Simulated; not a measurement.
# LiF (Fm-3m): zero-pressure volume and bulk modulus with PBEsol + D3(BJ)

An exercise on one series of results from a longer session: the logs are not shown, and one member is left open.

Computed with an electronic-structure code (DFT PBEsol + D3(BJ), scalar-relativistic, plane waves, PAW, unless a step's input says otherwise).

## The starting structure

Symmetry: Fm-3m, No. 225, cubic system. Conventional cell: a = 4.028 Å, b = 4.028 Å, c = 4.028 Å, α = 90.00°, β = 90.00°, γ = 90.00°. Around Li (site symmetry m-3m) lie 6 F at 2.01 Å. F (site symmetry m-3m) has 6 Li at 2.01 Å in its first shell of neighbours.

Coordinates:

```cif
data_structure
_symmetry_space_group_name_H-M 'P 1'
_symmetry_Int_Tables_number 1
_cell_length_a 2.8482
_cell_length_b 2.8482
_cell_length_c 2.8482
_cell_angle_alpha 60.000
_cell_angle_beta 60.000
_cell_angle_gamma 60.000
_cell_volume 16.34
loop_
_atom_site_label
_atom_site_type_symbol
_atom_site_fract_x
_atom_site_fract_y
_atom_site_fract_z
_atom_site_occupancy
Li1 Li 0.00000 0.00000 0.00000 1
F1 F 0.50000 0.50000 0.50000 1
```

At PBE, an earlier run found 2.12 GPa for this cell of 8.169 Å³/atom (10×10×10 mesh), mesh gap 9.09 eV.

The first run:

input.yaml reads:

```yaml
crystal:
  lattice:
    - [0.0, 2.0140017468, 2.0140017468]
    - [2.0140017468, 0.0, 2.0140017468]
    - [2.0140017468, 2.0140017468, 0.0]
  atoms:
    - { symbol: Li, position: [0.0, 0.0, 0.0] }
    - { symbol: F, position: [0.5, 0.5, 0.5] }
basis:
  ecutwfc: 420
  ecutrho_ratio: 4
kpoints:
  mp_grid: { grid: [10, 10, 10] }
hamiltonian:
  xc: pbesol
  dispersion: d3bj
scf:
  occupations: { method: gaussian, width: 0.05 }
output:
  forces: true
  stress: true
  eigenvalues: true
```

Started as:

```
dft run input.yaml --threads 4 --pin off --max-ram 8192MiB --backend cpu --events-out ev --progress --plain --runs-dir out
```

Among the steps run: At the given cell; Stepping to 7.954 Å³/atom; Stepping to 7.724 Å³/atom; Volume × 0.98 of the new zero; Volume × 1.02 of the new zero; Volume × 0.96 of the new zero; Volume × 1.04 of the new zero.

One of the session's tables, all rows but one given; the rest of the session is left out.

It belongs to the step «Energy and pressure against volume». 

| volume (Å³/atom) | energy (meV/atom) | pressure (GPa) |
| --- | --- | --- |
| 7.415 | 3.35 | 3.50 |
| 7.569 | ? | ? |
| 7.724 | 0.00 | -0.01 |
| 7.878 | 0.81 | -1.51 |
| 8.033 | 2.93 | -2.87 |

Estimate the missing values for volume (Å³/atom) = 7.569.

Worked estimate for «energy (meV/atom)». A straight line through the neighbours (7.415, 3.35) and (7.724, 0.00) gives 3.35 + (0.00 − 3.35) × (7.569 − 7.415) / (7.724 − 7.415) = 1.68; a parabola fitted to 3 rows on both sides gives 0.85.

As computed: energy (meV/atom): 0.81; pressure (GPa): 1.65. In «energy (meV/atom)» the line misses by +0.87 and the parabola by +0.04.

Cost: 8 of the runs behind this (inputs of 2 atoms) took 0.33 to 0.85 s of wall time each (median 0.34 s), on 4 threads of Arm Neoverse V1. For example: PBE single point, 0.85 s. The hosts were shared with other jobs. The program was a development build.
